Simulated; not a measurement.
**Si2Mo: the effect of functional**

Si2Mo:

```
CELL_PARAMETERS angstrom
-1.57838 1.57838 3.87738
1.57838 -1.57838 3.87738
1.57838 1.57838 -3.87738
ATOMIC_POSITIONS crystal
Mo 0.00000 0.00000 0.00000
Si 0.66700 0.66700 0.00000
Si 0.33300 0.33300 0.00000
```

The cell isn't the ideal one: volume scaled by 0.96.

Alike in all runs:

* Program: an electronic-structure code
* Task: single point
* Potentials or basis: all-electron LAPW, scalar-relativistic
* Cutoff: 211 eV (chosen from the basis error)
* Basis error allowed: 0.002 eV/atom
* k mesh: 12 × 12 × 12
* Occupations: fermi-dirac, width 0.05 eV
* Spin: no spin polarisation

```csv
functional,pressure (GPa),largest force (eV/Å)
LDA,?,?
PBEsol,6.7,0.26
r2SCAN,8.3,0.28
```

Q: What does the run with functional LDA give?

A: Pressure 3.0 GPa; largest force 0.31 eV/Å.

Time and hardware: 3 timed runs behind this (inputs of 3 atoms) took 14 to 21 s of wall time each, on 2 threads of Intel Xeon Platinum 8488C (Sapphire Rapids). The hosts were shared, and the program was a development build.
